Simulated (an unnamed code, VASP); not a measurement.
One calculation of SnSe2, two programs

```
Sn Se
1.0
     3.81931    0.00000    0.00000
    -1.90965    3.30762    0.00000
     0.00000    0.00000    6.14583
Sn Se
1 2
Direct
  0.00000 0.00000 0.00000
  0.33333 0.66667 0.25800
  0.66667 0.33333 0.74200
```

Alike in both runs: task relaxation of cell and atoms; functional PBEsol; k mesh 12 × 12 × 6; occupations gaussian, width 0.02 eV; no spin polarisation.

|  | VASP | unnamed code |
| --- | --- | --- |
| version | VASP 6.6.1 | unnamed code |
| potentials or method | VASP PAW PBE potentials, release 64 (Sn_d, Se) | scalar-relativistic, plane waves, PAW |
| plane-wave cutoff (eV) | 600 | 420 |
| valence electrons in the cell | 26 | 46 |

The unnamed code gave:

```
gap on the k mesh at the Fermi level, each at its own relaxed structure (eV) : 0.48
relaxed volume (Å³/atom)                                                     : 25.87
relaxed cell length with the largest relative difference (Å)                 : 6.146
```

Question: Which values does VASP return?

Answer: gap on the k mesh at the Fermi level, each at its own relaxed structure (eV): 0.48; relaxed volume (Å³/atom): 25.92; relaxed cell length with the largest relative difference (Å): 6.151.

The two sets of potentials don't hold the same shells in valence.

Caveats: the PAW data sets were made with another functional, which shifts forces and pressure a little (VASP); spin-orbit coupling is left out, which moves the levels of the heavy elements; this functional lacks dispersion, which binds the layers, so the pressure and a relaxed spacing across them are unreliable.

Time and hardware:

- unnamed code: 6.6 s of wall time on 2 threads of an Intel Xeon 6975P-C (Granite Rapids), started by `dft run input.yaml --threads 2 --pin off --max-ram 5120MiB --backend cpu --events-out ev --progress --plain --runs-dir out`.

Each time is that of a single run on a shared host, so it is rough. The unnamed code's time covers its whole relaxation, of 2 steps. The unnamed code was a development build. These times show the scale of the cost.
